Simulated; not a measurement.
# Does relaxation matter for the field gradients of Na₄Al₃Ge₃ClO₁₂?

Start: a structure deposited in the COD.

Space group P-43n (No. 218); a = 9.0438 Å.

| site | Wyckoff | site symmetry | x | y | z |
| --- | --- | --- | --- | --- | --- |
| Na | 8e | .3. | 0.1729 | 0.1729 | 0.1729 |
| Al | 6d | -4.. | 0.2500 | 0.0000 | 0.5000 |
| Ge | 6c | -4.. | 0.2500 | 0.5000 | 0.0000 |
| Cl | 2a | 23. | 0.0000 | 0.0000 | 0.0000 |
| O | 24i | 1 | 0.1424 | 0.1426 | 0.4278 |

One atom of each set is listed.

Method: Kohn–Sham DFT, PBE, plane waves and PAW, scalar-relativistic, 420 eV cutoff, Γ-centred 3×3×3 k-points, Fermi–Dirac smearing 0.02 eV.

The largest force at the start is 0.58 eV/Å. Relaxing the ions at fixed cell moves them by 0.054 Å at most (atom 29, O) and 0.043 Å rms.

```json
{"site": "Na", "moved (Å)": "0.043", "first shell before": "3 O at 2.34 Å, 1 Cl at 2.71 Å; also 3 O at 3.24 Å", "first shell after": "3 O at 2.30 Å, 1 Cl at 2.67 Å; also 3 O at 3.28 Å", "V_zz before (10²¹ V/m²)": "-0.099", "η before": "0.00"}
{"site": "Al", "moved (Å)": "0.000", "first shell before": "4 O at 1.74 Å", "first shell after": "4 O at 1.76 Å", "V_zz before (10²¹ V/m²)": "-0.28", "η before": "0.00"}
{"site": "Ge", "moved (Å)": "0.000", "first shell before": "4 O at 1.74 Å", "first shell after": "4 O at 1.76 Å", "V_zz before (10²¹ V/m²)": "-0.28", "η before": "0.00"}
{"site": "O", "moved (Å)": "0.054", "first shell before": "1 Ge at 1.74 Å, 1 Al at 1.74 Å, angle 133°", "first shell after": "1 Al at 1.76 Å, 1 Ge at 1.76 Å, angle 130°", "V_zz before (10²¹ V/m²)": "9.14", "η before": "0.28"}
```

**Question.** What are V_zz and η after the relaxation?

**Answer.** 

```json
{"site": "Na", "V_zz after": "-0.19", "η after": "0.00", "change of V_zz": "-0.09"}
{"site": "Al", "V_zz after": "-0.065", "η after": "0.00", "change of V_zz": "+0.21"}
{"site": "Ge", "V_zz after": "0.24", "η after": "0.00", "change of V_zz": "+0.52"}
{"site": "O", "V_zz after": "9.43", "η after": "0.32", "change of V_zz": "+0.29"}
```

The largest change of V_zz is on Ge, from -0.28 to 0.24. In per cent, |V_zz| changes by +3 on O (all sites that start above 0.5). V_zz changes sign on Ge (same axis). Sites without a gradient aren't listed.

Of two timed runs behind this (inputs of 46 atoms), the shorter took 64 s of wall time and the longer 2.9 min, on one thread of Intel Xeon Platinum 8488C (Sapphire Rapids). Launch command: `dft run input.yaml --threads 1 --pin off --max-ram 3072MiB --backend cpu --events-out ev --progress --plain --runs-dir out`. The hosts were shared with other jobs. The program was a development build.
